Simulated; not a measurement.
**Os: experiment and calculation**

**Experimental background.**

From “Specific Heat of the beta-Pyrochlore Oxide Superconductors CsOs2O6 and RbOs2O6”, 2005, arxiv:cond-mat/0501736, for a powder of Os at 300 K: lattice constant a 2.7332 Å; lattice constant c 4.3182 Å.

“Thermal equation of state of ruthenium characterized by resistively heated diamond anvil cell”, 2019, pmc:6783540 quotes, for a powder of Os: bulk modulus 395 GPa.

The runs below are set against these values where they give the same quantity.

Computed with DFT PBE, scalar-relativistic, plane waves, PAW.

Plane waves to 420 eV, a k mesh through Γ of 18×18×10 on the computed 2-atom cell and Gaussian smearing (0.10 eV); no spin polarisation.

Relaxed structure, symmetry kept:

```
Os
1.0
     2.75279    0.00000    0.00000
    -1.37640    2.38399    0.00000
     0.00000    0.00000    4.35086
Os
2
Direct
  0.33333 0.66667 0.25000
  0.66667 0.33333 0.75000
```

```
Space group                                                       : P6_3/mmc (No. 194)
Volume per atom                                                   : 14.28 Å³
Formation energy from the elements' standard states (uncorrected) : +0.001 eV/atom
Kohn–Sham band gap                                                : none (metal)
Density of states at the Fermi level                              : 1.25 states/eV per cell
Löwdin character within 0.5 eV of the Fermi level                 : Os 5d 93 %, unprojected 4 %
Bulk modulus                                                      : 397 GPa
Its pressure derivative                                           : 4.8
Bader charges (e)                                                 : Os (2 in the cell) 0.00
```

Spin-orbit coupling is left out, which matters for the bands of heavy elements.

A measured lattice constant a of Os is 2.7332 Å (300 K; powder; the paper above); the calculated 2.753 Å misses it by +0.7 %. A measured lattice constant c of Os is 4.3182 Å (300 K; powder; the paper above); the calculated 4.351 Å misses it by +0.8 %. The calculation is for 0 K without zero-point motion. Measured bulk modulus of Os: 395 GPa (powder; quoted in the paper above). This calculation gives 397 GPa (+0.4 %).

Cost: 7 of the runs behind this (inputs of 2 atoms) took 9.8 to 28 s of wall time each (median 19 s), on one thread of Arm Neoverse V2 or Intel Xeon Platinum 8488C (Sapphire Rapids), where recorded. For example: PBE fixed-volume relaxation (4 runs), 17 to 20 s each; PBE cell relaxation, 19 s; PBE single point, 28 s. Launch command of the longest: `dft run input.yaml --threads 1 --pin off --max-ram 2560MiB --backend cpu --events-out ev --progress --plain --runs-dir out`. The times give a sense of scale, and aren't a controlled comparison. Some hosts were shared, so the times are rough. The program was a development build.
